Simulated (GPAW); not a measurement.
Set up this calculation in GPAW 26.7.0, as an ASE script.

```yaml
Task: dielectric tensor
Functional: PBEsol
Potentials_or_basis: PAW data sets generated in the run's folder for this functional
Cutoff: 450 eV
Basis: pw
k_mesh: 8 × 8 × 1
Occupations: fermi-dirac, width 0.001 eV
Spin: no spin polarisation
Response_ecut: 80 eV
Maxiter: 150
Response_k_mesh: 17 × 17 × 2
Response_bands: 74
Kernels: "[\"RPA\", \"ALDA\", \"Bootstrap\"]"
Coarser_k_mesh: 12 × 12 × 2
```

Slab: WSeS, a slab with vacuum.

```
W Se S
1.0
     3.24783    0.00000    0.00000
    -1.62392    2.81270    0.00000
     0.00000    0.00000   22.77338
W Se S
2 2 2
Direct
  0.33333 0.66667 0.45132
  0.00000 0.00000 0.15055
  0.00000 0.00000 0.37720
  0.00000 0.00000 0.52538
  0.33333 0.66667 0.21810
  0.33333 0.66667 0.08305
```

The input as run:

run.py

```python
import numpy as np
from ase import Atoms
from ase.dft.bandgap import bandgap
from ase.io import write
from gpaw import GPAW, PW, setup_paths
from gpaw.response.df import DielectricFunction

setup_paths.insert(0, '.')

atoms = Atoms(['W', 'W', 'Se', 'Se', 'S', 'S'],
              cell=[[3.2478306547, 0.0, 0.0],
                    [-1.6239153274, 2.8127038542, 0.0],
                    [0.0, 0.0, 22.77338267]],
              scaled_positions=[[0.3333333333, 0.6666666667, 0.4513228],
                                [0.0, 0.0, 0.15054715],
                                [0.0, 0.0, 0.37720394],
                                [0.0, 0.0, 0.52538137],
                                [0.3333333333, 0.6666666667, 0.21810246],
                                [0.3333333333, 0.6666666667, 0.08304627]],
              pbc=True)

calc = GPAW(mode=PW(450),
            xc='PBEsol',
            kpts={'size': (8, 8, 1), 'gamma': True},
            occupations={'name': 'fermi-dirac', 'width': 0.001},
            nbands=46,
            convergence={'density': 1e-06},
            maxiter=150,
            txt='gpaw.txt')
atoms.calc = calc
energy = atoms.get_potential_energy()
calc.write('gs.gpw')
write('result.traj', atoms)
print(f'Energy: {energy:.6f} eV')
print('Fermi level:', round(calc.get_fermi_level(), 4), 'eV')
print(f'Gap: {bandgap(calc)[0]:.4f} eV, direct: {bandgap(calc, direct=True)[0]:.4f} eV')

for size in [(12, 12, 2), (17, 17, 2)]:
    name = 'x'.join(str(n) for n in size)
    dense = calc.fixed_density(kpts={'size': size, 'gamma': True},
                               nbands=80, convergence={'bands': 74, 'eigenstates': 1e-7},
                               update_fermi_level=True, txt=f'dense-{name}.txt')
    dense.write(f'{name}.gpw', mode='all')
    df = DielectricFunction(f'{name}.gpw', frequencies=np.array([0.0]), hilbert=False, eta=0.001,
                            ecut=80, nbands=74, intraband=False, txt=f'df-{name}.txt')
    for xc in ['RPA', 'ALDA', 'Bootstrap']:
        for direction in ['x', 'y', 'z', [0, 1, 1], [1, 0, 1], [1, 1, 0]]:
            e0, e = df.get_macroscopic_dielectric_constant(xc=xc, direction=direction)
            print(f'{name} {xc} {direction}: {e0:.4f} without, {e:.4f} with local fields')
```

Potentials or basis: PAW data sets generated in the run's folder for this functional, pw.

The run is started by

```bash
$ gpaw-setup -f PBEsol S Se W
$ OMP_NUM_THREADS=1 python run.py
```

Results of the run:

| Item | Value |
| --- | --- |
| Band gap on the k mesh | 1.23 eV, direct |
| Electronic dielectric tensor (diagonal) | 7.71, 7.71, 1.80 |

Caveat: the long-wavelength limit can be off by several per cent where d states take part; spin-orbit coupling is left out, which moves the levels of the heavy elements.

Wall time 25 min on 1 thread of Arm Neoverse V2, with other jobs on the host, peak memory 4.2 GiB.
